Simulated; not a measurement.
Crystal: VRu.

```
Ru V
1.0
     2.99000    0.00000    0.00000
     0.00000    2.99000    0.00000
     0.00000    0.00000    2.99000
Ru V
1 1
Direct
  0.00000 0.00000 0.00000
  0.50000 0.50000 0.50000
```

Alike in all runs: program unnamed; functional PBEsol; potentials or basis built-in PAW; cutoff 420 eV (not typed: the program's choice for these potentials); k mesh 8 × 8 × 8; occupations fermi-dirac, width 0.05 eV.

Problem. Only the start or the spin constraint differs. Which run ends lowest in energy?
A. collinear spin, ferromagnetic start of up to 1 μB; fixed moment 1.5
B. collinear spin, ferromagnetic start of up to 1.47 μB; fixed moment 2.2
C. collinear spin, program default start; fixed moment 0
D. collinear spin, ferromagnetic start of up to 2.53 μB; fixed moment 3.8
E. collinear spin, ferromagnetic start of up to 2 μB; fixed moment 3
F. collinear spin, ferromagnetic start of up to 0.53 μB; fixed moment 0.8

Solution. C.

```tsv
start	free energy over the lowest (meV/atom)	net moment (μB)	site or absolute moments (μB)	gap
collinear spin, ferromagnetic start of up to 4 μB; fixed moment 6	2753.7	6.00	Ru +2.31; V +2.59	-
collinear spin, program default start; fixed moment 0	0.0	0.00	-	-
collinear spin, ferromagnetic start of up to 1.47 μB; fixed moment 2.2	383.0	2.20	Ru +0.42; V +1.40	-
collinear spin, ferromagnetic start of up to 1 μB; fixed moment 1.5	131.0	1.50	Ru +0.08; V +1.18	-
collinear spin, ferromagnetic start of up to 0.53 μB; fixed moment 0.8	6.6	0.80	Ru -0.01; V +0.71	-
collinear spin, ferromagnetic start of up to 2 μB; fixed moment 3	748.7	3.00	Ru +0.87; V +1.61	-
collinear spin, ferromagnetic start of up to 2.53 μB; fixed moment 3.8	1171.9	3.80	Ru +1.22; V +1.91	-
collinear spin, ferromagnetic start of up to 3 μB; fixed moment 4.5	1585.7	4.50	Ru +1.57; V +2.12	-
```

All polarised runs hold their moment fixed, so the table maps the energy against it. A still lower state may exist.

Caveats: the total moment is fixed, so each spin has its own Fermi level.

Timing: 8 timed runs behind this (PBEsol single point; inputs of 2 atoms) needed 0.42 to 0.84 s of wall time each (median 0.67 s), on 2 threads of AMD EPYC 9R45 (Zen 5). Launch command: `dft run input.yaml --threads 2 --pin off --max-ram 5632MiB --backend cpu --events-out ev --progress --plain --runs-dir out`. The hosts were shared, and the program was a development build.
